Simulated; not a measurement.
LaMg under compression and expansion

```xyz
2
Lattice="3.9650 0.0000 0.0000 0.0000 3.9650 0.0000 0.0000 0.0000 3.9650" Properties=species:S:1:pos:R:3 pbc="T T T"
La    1.9825    1.9825    1.9825
Mg    0.0000    0.0000    0.0000
```

The geometry is COD entry 9008820, unchecked; take it as a test cell.

No spin–orbit coupling, which matters for the heavy atoms here.

Levels of theory: DFT, LDA, all-electron LAPW, scalar-relativistic; DFT, LDA, PAW with the program's default frozen-core files, scalar-relativistic.

For LAPW: a Γ-centred 10×10×10 k mesh, Fermi–Dirac smearing of 0.08 eV, basis error target 0.25 meV/atom, no spin polarisation. PAW takes a cutoff of 420 eV at this cell (files made with PBE, cores remade for this functional). The runs share mesh, smearing and spin set-up. Plane-wave (PAW) pressures include the program's estimate of the Pulay term.

The cell above is scaled evenly, with fractional coordinates and shape held.

```csv
V/V(cell),V (Å³/atom),"P, LAPW (GPa)","P, PAW (GPa)","free energy over the lowest listed, PAW (meV/atom)"
0.9400,29.297,-0.69,-0.71,0.0
0.9600,29.921,-1.43,-1.45,4.2
0.9800,30.544,-2.10,-2.12,11.2
0.9900,30.856,-2.41,-2.43,15.6
1.0000,31.167,-2.71,-2.73,20.7
1.0100,31.479,-2.99,-3.01,26.3
1.0200,31.791,-3.26,-3.28,32.4
1.0400,32.414,-3.76,-3.78,46.1
1.0600,33.037,-4.22,-4.23,61.7
```

Cost: 18 timed runs behind this (inputs of 2 atoms) took 4.1 to 17 s of wall time each (median 10 s), on one thread of Arm Neoverse V2 or Intel Xeon Platinum 8375C (Ice Lake). Launch command: `dft run input.yaml --threads 1 --pin off --max-ram 3072MiB --backend cpu --events-out ev --progress --plain --runs-dir out`. The hosts were shared, and the program was a development build.
